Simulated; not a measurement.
# AlCu3 (Pm-3m): electronic heat capacity and spin susceptibility from the density of states

Level of theory: DFT r2SCAN, scalar-relativistic, plane waves, PAW.

Settings: cutoff 500 eV, Γ-centred mesh 12×12×12 on the computed 4-atom cell, Gaussian smearing of 0.10 eV; no spin polarisation.

Relaxed cell: Pm-3m, a = 3.642 Å, b = 3.642 Å, c = 3.642 Å, α = 90.00°, β = 90.00°, γ = 90.00°, 4 atoms in the primitive cell. Whether it is the stable form of this composition wasn't checked.

The density of states at the Fermi level is 1.164 states/eV in the cell of 4 atoms (1 formula unit; both spins, tetrahedra on a 18×18×18 mesh).

Task: What Sommerfeld coefficient and Pauli susceptibility does this give?

Result: Per formula unit N(E_F) = 1.164 states/eV. γ = (π²/3) k_B² N(E_F) N_A = 2.357 mJ/(mol K²) per state/eV, so γ = 2.7 mJ/(mol K²), a mole of formula units. χ_P = μ_B² N(E_F) N_A = 3.23×10⁻⁵ emu/mol per state/eV gives 3.8×10⁻⁵ emu/mol. This is the bare band result: a measured γ of the same phase is as a rule larger by a factor 1 + λ from phonons and spin fluctuations, the spin part of χ is larger by the Stoner factor, and a measured χ also holds orbital and core terms. N(E_F) at one energy is sensitive to the mesh where the density of states has sharp peaks.

Cost: 1 run of about 1.4 core-minutes, on Arm Neoverse V1 (shared hosts).